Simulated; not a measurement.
## An input for K₂NaH₆N₃

```yaml
crystal:
  lattice:
    - [7.0044, 0.0, 0.0]
    - [0.0, 7.0044, 0.0]
    - [0.0, 0.0, 12.3617]
  atoms:
    - { symbol: K, position: [0.0, 0.5, 0.1505923345] }
    - { symbol: K, position: [0.5, 0.0, 0.6505923345] }
    - { symbol: K, position: [0.0, 0.5, 0.8494076655] }
    - { symbol: K, position: [0.5, 0.0, 0.3494076655] }
    - { symbol: K, position: [0.5, 0.5, 0.25] }
    - { symbol: K, position: [0.5, 0.5, 0.75] }
    - { symbol: K, position: [0.0, 0.0, 0.0] }
    - { symbol: K, position: [0.0, 0.0, 0.5] }
    - { symbol: Na, position: [0.3651101154, 0.3288105918, 0.0] }
    - { symbol: Na, position: [0.6711894082, 0.3651101154, 0.5] }
    - { symbol: Na, position: [0.6348898846, 0.6711894082, 0.0] }
    - { symbol: Na, position: [0.3288105918, 0.6348898846, 0.5] }
    - { symbol: H, position: [0.1650138431, 0.1518768189, 0.2195752948] }
    - { symbol: H, position: [0.8481231811, 0.1650138431, 0.7195752948] }
    - { symbol: H, position: [0.8349861569, 0.8481231811, 0.2195752948] }
    - { symbol: H, position: [0.1518768189, 0.8349861569, 0.7195752948] }
    - { symbol: H, position: [0.8349861569, 0.8481231811, 0.7804247052] }
    - { symbol: H, position: [0.1518768189, 0.8349861569, 0.2804247052] }
    - { symbol: H, position: [0.1650138431, 0.1518768189, 0.7804247052] }
    - { symbol: H, position: [0.8481231811, 0.1650138431, 0.2804247052] }
    - { symbol: H, position: [0.3326918827, 0.0593567698, 0.1485203966] }
    - { symbol: H, position: [0.9406432302, 0.3326918827, 0.6485203966] }
    - { symbol: H, position: [0.6673081173, 0.9406432302, 0.1485203966] }
    - { symbol: H, position: [0.0593567698, 0.6673081173, 0.6485203966] }
    - { symbol: H, position: [0.6673081173, 0.9406432302, 0.8514796034] }
    - { symbol: H, position: [0.0593567698, 0.6673081173, 0.3514796034] }
    - { symbol: H, position: [0.3326918827, 0.0593567698, 0.8514796034] }
    - { symbol: H, position: [0.9406432302, 0.3326918827, 0.3514796034] }
    - { symbol: H, position: [0.7074915749, 0.2486737096, 0.0650362868] }
    - { symbol: H, position: [0.7513262904, 0.7074915749, 0.5650362868] }
    - { symbol: H, position: [0.2925084251, 0.7513262904, 0.0650362868] }
    - { symbol: H, position: [0.2486737096, 0.2925084251, 0.5650362868] }
    - { symbol: H, position: [0.2925084251, 0.7513262904, 0.9349637132] }
    - { symbol: H, position: [0.2486737096, 0.2925084251, 0.4349637132] }
    - { symbol: H, position: [0.7074915749, 0.2486737096, 0.9349637132] }
    - { symbol: H, position: [0.7513262904, 0.7074915749, 0.4349637132] }
    - { symbol: "N", position: [0.2690177839, 0.1889667924, 0.1645892027] }
    - { symbol: "N", position: [0.8110332076, 0.2690177839, 0.6645892027] }
    - { symbol: "N", position: [0.7309822161, 0.8110332076, 0.1645892027] }
    - { symbol: "N", position: [0.1889667924, 0.7309822161, 0.6645892027] }
    - { symbol: "N", position: [0.7309822161, 0.8110332076, 0.8354107973] }
    - { symbol: "N", position: [0.1889667924, 0.7309822161, 0.3354107973] }
    - { symbol: "N", position: [0.2690177839, 0.1889667924, 0.8354107973] }
    - { symbol: "N", position: [0.8110332076, 0.2690177839, 0.3354107973] }
    - { symbol: "N", position: [0.7260509909, 0.3389156587, 0.0] }
    - { symbol: "N", position: [0.6610843413, 0.7260509909, 0.5] }
    - { symbol: "N", position: [0.2739490091, 0.6610843413, 0.0] }
    - { symbol: "N", position: [0.3389156587, 0.2739490091, 0.5] }
kpoints:
  mp_grid: { grid: [4, 4, 3] }
scf:
  occupations: { method: methfessel_paxton, width: 0.2 }
hamiltonian:
  xc: pbe
  pseudopotentials: { kind: nc }
output:
  forces: true
  stress: true
  populations: true
  efg:
    quadrupole_moments_barn: { K: 0.0603, Na: 0.104, H: 0.00285783, "N": 0.02044 }
    contact_densities: true
```

```sh
dft run input.yaml --threads 1 --pin off --max-ram 3072MiB --backend cpu --events-out ev --progress --plain --runs-dir out
```

**Question.** Does this calculation finish, and if not, why?

**Answer.** The input was rejected before any iteration. The program says:

```
Error: output.efg without hamiltonian.pseudopotentials.kind: paw|paw_fr|all_electron or hamiltonian.pseudopotentials.kind: all_electron — the all-electron EFG reconstruction needs the PAW one-centre densities; drop the efg request, or set kind: paw (paw_fr under spin-orbit coupling) (under a functional that reads the kinetic-energy density, kind: paw is refused in some combinations and carries risks of its own in the rest: see hamiltonian.xc for the refusals and hamiltonian.pseudopotentials.kind for the risks, both in the input reference; kind: paw is refused beside gw.static_remainder)
```

Against a sound input the change was `scf.occupations.method`: fermi_dirac → methfessel_paxton; `scf.occupations.width`: 0.02 → 0.2; `hamiltonian.pseudopotentials`: {kind: paw} → {kind: nc}. The message points to `hamiltonian.pseudopotentials`.

With the sound settings the run converges and gives V_zz (10²¹ V/m²) K1 -0.30 (η 0.60), K5 3.44 (η 0.00), K7 -1.10 (η 0.38), Na 0.67 (η 0.42), H13 3.68 (η 0.13), H21 3.69 (η 0.11), among others; a site carries the number of its first atom in the input. These hold for the positions as typed, which a relaxation reached. The entry's hydrogen positions were far off; the other atoms hardly move on relaxation.
